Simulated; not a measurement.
Simulated. Plane-wave DFT: an element X is put into a periodic supercell of the crystal below and the atoms relax. X is one of the candidates, and is told by the neutral defect's formation energy over the elements (uncorrected), its moments where the run had spin, and its relaxed neighbours, eight at most.

```
cell
1.0
     3.9527    0.0000    0.0000
     0.0000    3.9527    0.0000
     0.0000    0.0000    7.4083
Ge Lu Ti
2 2 2
Direct
  0.5000 0.0000 0.2525
  0.0000 0.5000 0.7475
  0.0000 0.5000 0.3436
  0.5000 0.0000 0.6564
  0.5000 0.5000 0.0000
  0.0000 0.0000 0.0000
```

- host atoms in supercell: 24
- functional: PBEsol
- wave cutoff: 420 eV
- k mesh: 3, 3, 3
- k shift: 0, 0, 0 mesh steps
- gaussian smearing: 0.05 eV
- start displacement: 0 angstrom
- electrons started on: no chosen atoms
- candidate elements: O, P, S, Cu, Sr, Zr
- found formation energy: 3.578 eV
- found largest move from host sites: 0.093 angstrom

```
supercell vector  supercell times a (host cell vectors)  supercell times b (host cell vectors)  supercell times c (host cell vectors)
               A                                      0                                      2                                      0
               B                                      2                                      0                                      0
               C                                     -1                                     -1                                     -1
```

```
change element  change kind  change place a (host cell vectors)  change place b (host cell vectors)  change place c (host cell vectors)
             X        on Ge                                -0.5                                   0                             -0.7475
```

```
found neighbour element  found neighbour distance (angstrom)
                     Ti                                2.755
                     Ti                                2.755
                     Ti                                2.755
                     Ti                                2.755
                     Lu                                 2.96
                     Lu                                 2.96
                     Lu                                 2.96
                     Lu                                 2.96
```

Problem. Which element is X?

Solution. Zr.

Caveats: the atoms kept the symmetry of the start, so a distorted state could lie lower; the supercell is small.

Wall-clock times: PBEsol single point (24 atoms), 7.2 s; PBEsol cell relaxation (6 atoms), 19 s; PBEsol relaxation (24 atoms), 69 s. They ran on 8 threads of Intel Xeon 6975P-C (Granite Rapids). Launch command: `dft run input.yaml --threads 8 --pin off --max-ram 14336MiB --backend cpu --events-out ev --progress --plain --runs-dir out`. The times give a sense of scale, and aren't a controlled comparison. The machines were shared with other jobs. The program was a development build.
